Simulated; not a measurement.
Single points with PBE, PAW, spin-restricted, at the geometries given.

Problem. Which of them gave these results: no gap, pressure 3.1 GPa, largest force 0.44 eV/Å, largest positive Bader charge +2.35 e?
A.
K2ReF6 (420 eV, 7×7×7 mesh on the cell that ran, as a rule the primitive one, fermi-dirac 0.1 eV)
```
F Re K
1.0
     2.94208    5.09583    0.00000
    -2.94208    5.09583    0.00000
     0.00000    0.00000    4.61505
F Re K
6 1 2
Direct
  0.16170 0.67660 0.77240
  0.16170 0.16170 0.77240
  0.67660 0.16170 0.77240
  0.83830 0.32340 0.22760
  0.32340 0.83830 0.22760
  0.83830 0.83830 0.22760
  0.00000 0.00000 0.00000
  0.33330 0.33340 0.30070
  0.66670 0.66660 0.69930
```
B.
CdTe (420 eV, 7×7×7 mesh on the cell that ran, as a rule the primitive one, cold 0.1322 eV)
```cif
data_structure
_symmetry_space_group_name_H-M 'F-43m'
_symmetry_Int_Tables_number 216
_cell_length_a 6.4283
_cell_length_b 6.4283
_cell_length_c 6.4283
_cell_angle_alpha 90.000
_cell_angle_beta 90.000
_cell_angle_gamma 90.000
_cell_volume 265.64
loop_
_atom_site_label
_atom_site_type_symbol
_atom_site_symmetry_multiplicity
_atom_site_Wyckoff_symbol
_atom_site_fract_x
_atom_site_fract_y
_atom_site_fract_z
_atom_site_occupancy
Cd1 Cd 4 a 0.00000 0.00000 0.00000 1
Te1 Te 4 d 0.25000 0.25000 0.75000 1
```
C.
CaHCl (420 eV, 6×6×4 mesh on the cell that ran, as a rule the primitive one, fermi-dirac 0.1 eV)
```cif
data_structure
_symmetry_space_group_name_H-M 'P4/nmm:1'
_symmetry_Int_Tables_number 129
_cell_length_a 4.1131
_cell_length_b 4.1131
_cell_length_c 6.7202
_cell_angle_alpha 90.000
_cell_angle_beta 90.000
_cell_angle_gamma 90.000
_cell_volume 113.69
loop_
_atom_site_label
_atom_site_type_symbol
_atom_site_symmetry_multiplicity
_atom_site_Wyckoff_symbol
_atom_site_fract_x
_atom_site_fract_y
_atom_site_fract_z
_atom_site_occupancy
Ca1 Ca 2 c 0.00000 0.50000 0.21500 1
H1 H 2 a 0.00000 0.00000 0.00000 1
Cl1 Cl 2 c 0.00000 0.50000 0.65000 1
```

Solution. A. The others gave CdTe: gap 0.85 eV, 3.8 GPa; CaHCl: gap 3.22 eV, -4.2 GPa.

Origins: CdTe, a database entry at a rescaled volume; CaHCl, a known structure type with other elements, at an estimated volume; K2ReF6, a database entry at a rescaled volume. Caveats for one or more cells: no spin-orbit coupling, which can shift this gap by tenths of an eV; many states at the Fermi level without spin polarisation, so a magnetic state may lie lower; the Fermi level lies in a narrow band between gaps, which spin or distortion may split; correlation that this level lacks may open a gap in such a compound.

Run times: 3 timed runs behind this (inputs of 2 to 9 atoms) needed 22 to 56 s of wall time each, on one thread of Intel Xeon Platinum 8375C (Ice Lake), where recorded. Some hosts were shared with other jobs. The program was a development build.
